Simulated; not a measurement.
# CaH2O2 (Portlandite): the effect of functional

Crystal: CaH2O2 (Portlandite).

```xyz
5
Lattice="3.5890 0.0000 0.0000 -1.7945 3.1082 0.0000 0.0000 0.0000 4.9110" Properties=species:S:1:pos:R:3 pbc="T T T"
Ca    0.0000    0.0000    0.0000
O     1.7945    1.0361    1.1497
O     0.0000    2.0721    3.7613
H     1.7945    1.0361    2.1044
H     0.0000    2.0721    2.8066
```

Alike in all runs:

* Program: an electronic-structure code
* Task: band structure
* Potentials or basis: built-in PAW
* Cutoff: 420 eV (not typed: the program's choice for these potentials)
* k mesh: 9 × 9 × 6
* Occupations: fermi-dirac, width 0.05 eV
* Spin: no spin polarisation

One run gave: gap on the mesh 4.27 eV; pressure 2.7 GPa; largest force 0.80 eV/Å. Which functional did it use?
A. PBEsol
B. PBE
C. LDA

B.

| functional | gap on the mesh (eV) | pressure (GPa) | largest force (eV/Å) |
| --- | --- | --- | --- |
| LDA | 3.96 | -2.6 | 1.30 |
| PBE | 4.27 | 2.7 | 0.80 |
| PBEsol | 4.10 | 0.2 | 1.09 |

Caveats: the PAW data sets come from PBE, with cores solved anew for the run's functional, which leaves a small shift of forces and pressure (some runs); forces of over 1 eV/Å show positions far from the minimum, so gaps and moduli don't describe the material at rest (some runs).

Wall times with 5 atoms in the input: PBEsol band structure, 2.5 s on 2 threads of Intel Xeon 6975P-C (Granite Rapids); PBE band structure, 2.8 s on 2 threads of Intel Xeon 6975P-C (Granite Rapids); LDA band structure, 7.2 s on one thread of Intel Xeon at 2.3 GHz. The times give a sense of scale, and aren't a controlled comparison. The hosts were shared, and the program was a development build.
